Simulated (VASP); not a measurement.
Here is a VASP 6.6.1 calculation.

The input run.py:

```python
from ase import Atoms
from ase.calculators.vasp import Vasp
from ase.dft.bandgap import bandgap

atoms = Atoms(
    ['Ga', 'Ga', 'O', 'O', 'O', 'O', 'H', 'H'],
    cell=[[2.96465307, 0.0, 0.0], [0.0, 4.33355558, 0.0], [0.0, 0.0, 4.90006945]],
    scaled_positions=[[0.0, 0.77524548, 0.00125106], [0.5, 0.22475452, 0.50125106], [0.5, 0.00880001, 0.85025605], [0.0, 0.99119999, 0.35025605], [0.5, 0.49504401, 0.14304534], [0.0, 0.50495599, 0.64304534], [0.0, 0.69493496, 0.51874755], [0.5, 0.30506504, 0.01874755]],
    pbc=True,
)
calc = Vasp(
    directory='calc',
    xc='pbe',
    pp='PBE',
    setups='gw',
    prec='Accurate',
    encut=550,
    ediff=1e-06,
    ismear=0,
    sigma=0.02,
    lreal=False,
    lasph=True,
    nelm=100,
    algo='Normal',
    isif=2,
    lwave=False,
    lcharg=True,
    lelf=True,
    lvhar=True,
    kpts=[9, 6, 6],
    gamma=True,
    nbands=36,
)
atoms.calc = calc

print('energy (eV):', atoms.get_potential_energy())
print('free energy (eV):', atoms.get_potential_energy(force_consistent=True))
print('forces (eV/A):')
print(atoms.get_forces())
print('stress (eV/A^3, Voigt):', atoms.get_stress())
print('Fermi level (eV):', calc.get_fermi_level())
gap, top, bottom = bandgap(calc)
print('band gap (eV):', gap, 'from (spin, k, band)', top, 'to', bottom)
```

Potentials or basis: VASP PAW PBE potentials, release 64 (Ga_d_GW, O_GW, H_GW).

Command:

```sh
$ python run.py
```

Task: Estimate the largest force.

Result: 0.282 eV/Å.

Task: Predict the pressure.

Result: 7.5 GPa.

Stress tensor (GPa, compression positive):
```
7.48 0.00 0.00
0.00 7.23 0.00
0.00 0.00 7.66
```

Cost: the PBE single point behind this (8 atoms in its input) needed 5.4 min on one MPI rank of AMD EPYC 7R43 (Zen 3). The host was shared with other jobs, which can slow a run.
